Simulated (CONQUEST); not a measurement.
BAs:

```
As B
1.0
     3.37785    0.00000    0.00000
     0.00000    3.37785    0.00000
     0.00000    0.00000    4.77700
As B
2 2
Cartesian
  0.0000 1.6889 1.1943
  1.6889 0.0000 3.5827
  0.0000 0.0000 0.0000
  1.6889 1.6889 2.3885
```

Base run:

```yaml
Program: CONQUEST 1.3
Functional: PBE
Potentials_or_basis: PseudoDojo NC PBE, DZP, grid cutoff 120 Ha
k_mesh: 8 × 8 × 6
Occupations: fermi-dirac, width 0.05 eV
Spin: no spin polarisation
```

Its results: band gap on the k mesh 1.22 eV; pressure 5.3 GPa.

**Question.** After a change of settings the same cell gave: band gap on the k mesh 1.42 eV; pressure 10.2 GPa. Which change was it?
A. potentials or basis from PseudoDojo NC PBE, DZP, grid cutoff 120 Ha to PseudoDojo NC PBE, SZP, grid cutoff 120 Ha
B. potentials or basis from PseudoDojo NC PBE, DZP, grid cutoff 120 Ha to PseudoDojo NC PBE, DZ, grid cutoff 120 Ha
C. potentials or basis from PseudoDojo NC PBE, DZP, grid cutoff 120 Ha to PseudoDojo NC PBE, SZ, grid cutoff 120 Ha

**Answer.** A.

Caveats: the basis of atomic orbitals isn't converged, which shifts pressures, moduli and gaps; the run breaks the cell's symmetry a little; the atomic basis is small (some runs).

Cost: 4 timed runs behind this (PBE single point) took 19 s to 1.9 min of wall time each, on one thread of Intel Xeon Platinum 8375C (Ice Lake). Launch command: `Conquest`. The hosts were shared with other jobs.
